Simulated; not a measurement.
Starting structure of a cell relaxation (symmetry kept):

```
CELL_PARAMETERS angstrom
0.00000 5.10858 5.10858
5.10858 0.00000 5.10858
5.10858 5.10858 0.00000
ATOMIC_POSITIONS crystal
Li 0.00000 0.00000 0.00000
Cr 0.62952 0.11143 0.62952
Cr 0.62952 0.62952 0.62952
Cr 0.11143 0.62952 0.62952
Cr 0.62952 0.62952 0.11143
In 0.25000 0.25000 0.25000
S 0.86222 0.41333 0.86222
S 0.86222 0.86222 0.86222
S 0.41333 0.86222 0.86222
S 0.86222 0.86222 0.41333
S 0.39038 0.82887 0.39038
S 0.39038 0.39038 0.39038
S 0.82887 0.39038 0.39038
S 0.39038 0.39038 0.82887
```

All numbers below come from an electronic-structure code, DFT PBE+D3(BJ), scalar-relativistic, plane waves, PAW.

Settings: cutoff 420 eV, Γ-centred mesh 6×6×6 on the computed 14-atom cell, Gaussian smearing of 0.10 eV; collinear spin from starting moments 0 2.96 2.96 2.96 2.96 0 0 0 0 0 0 0 0 0 μB.

Problem. What does it relax to?

Solution. The volume drops by 0.57 Å³/atom to 18.48 Å³/atom, and the energy falls by 7.3 meV/atom. The cell ends with a moment of 11.99 μB (only this magnetic start was tried). Final structure:
```cif
data_structure
_symmetry_space_group_name_H-M 'F-43m'
_symmetry_Int_Tables_number 216
_cell_length_a 10.1147
_cell_length_b 10.1147
_cell_length_c 10.1147
_cell_angle_alpha 90.000
_cell_angle_beta 90.000
_cell_angle_gamma 90.000
_cell_volume 1034.82
loop_
_atom_site_label
_atom_site_type_symbol
_atom_site_symmetry_multiplicity
_atom_site_Wyckoff_symbol
_atom_site_fract_x
_atom_site_fract_y
_atom_site_fract_z
_atom_site_occupancy
Li1 Li 4 a 0.00000 0.00000 0.00000 1
Cr1 Cr 16 e 0.37077 0.12923 0.12923 1
In1 In 4 d 0.25000 0.25000 0.75000 1
S1 S 16 e 0.13635 0.36365 0.36365 1
S2 S 16 e 0.11003 0.38997 0.88997 1
```

Moments started parallel, and an antiferromagnetic order may lie lower. An atom lies near a switch of its D3 coefficient C6 between reference coordination numbers, so the dispersion energy changes steeply there and can make or shift the minimum.

Cost: 1 run of about 44 core-minutes, on Intel Xeon Processor @ 2.50GHz (Skylake/Cascade Lake) (shared hosts).